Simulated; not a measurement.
## Sensitivity of the gradients in RbAlH₈N₄ to the input

Cell: a Materials Project structure (computed, not necessarily an observed phase), atoms as given.

```cif
data_RbAlH8N4
_symmetry_space_group_name_H-M 'P4/n:1'
_symmetry_Int_Tables_number 85
_cell_length_a 7.9792
_cell_length_b 7.9792
_cell_length_c 5.1341
_cell_angle_alpha 90.000
_cell_angle_beta 90.000
_cell_angle_gamma 90.000
loop_
_atom_site_label
_atom_site_type_symbol
_atom_site_symmetry_multiplicity
_atom_site_Wyckoff_symbol
_atom_site_fract_x
_atom_site_fract_y
_atom_site_fract_z
Rb Rb 2 c 0.0000 0.5000 0.6240
Al Al 2 a 0.5000 0.5000 0.0000
H5 H 8 g 0.2144 0.5267 0.1406
H6 H 8 g 0.4597 0.3299 0.6045
N N 8 g 0.4721 0.6837 0.7731
```

One atom of each set is listed.

Reference run. Level of theory: DFT, PBE, plane waves and PAW, scalar-relativistic, 420 eV cutoff, Γ-centred 4×4×6 k-points, Fermi–Dirac smearing 0.02 eV.

(1) The input is changed as follows: `scf.lower_state_search`: not typed → light; `basis.ecutwfc`: not typed → 51.4 Ry. What happens to V_zz (10²¹ V/m²) and η?

Results:

(1) 

```tsv
site	V_zz reference	η reference	V_zz changed	η changed
Rb	2.23	0.00	2.23	0.00
Al	-1.01	0.00	-1.01	0.00
H5	3.80	0.11	3.77	0.12
H6	3.50	0.12	3.47	0.12
N	-6.87	0.79	-6.87	0.79
```

The largest change of V_zz is on H5, from 3.80 to 3.77. In per cent, |V_zz| changes by 0 on Rb, 0 on Al, -1 on H, 0 on N (all sites that start above 0.5). SCF iterations: 6 and 6.

On the reference run: Without spin–orbit coupling (the program notes it for Rb) the gradients can shift by some per cent, and by up to a factor of two, as the program warns.

Of two timed runs behind this (inputs of 28 atoms), the shorter needed 28 s of wall time and the longer 57 s, on one thread of Intel Xeon 6975P-C (Granite Rapids). Launch command: `dft run input.yaml --threads 1 --pin off --max-ram 2560MiB --backend cpu --events-out ev --progress --plain --runs-dir out`. The hosts were shared, and the program was a development build.
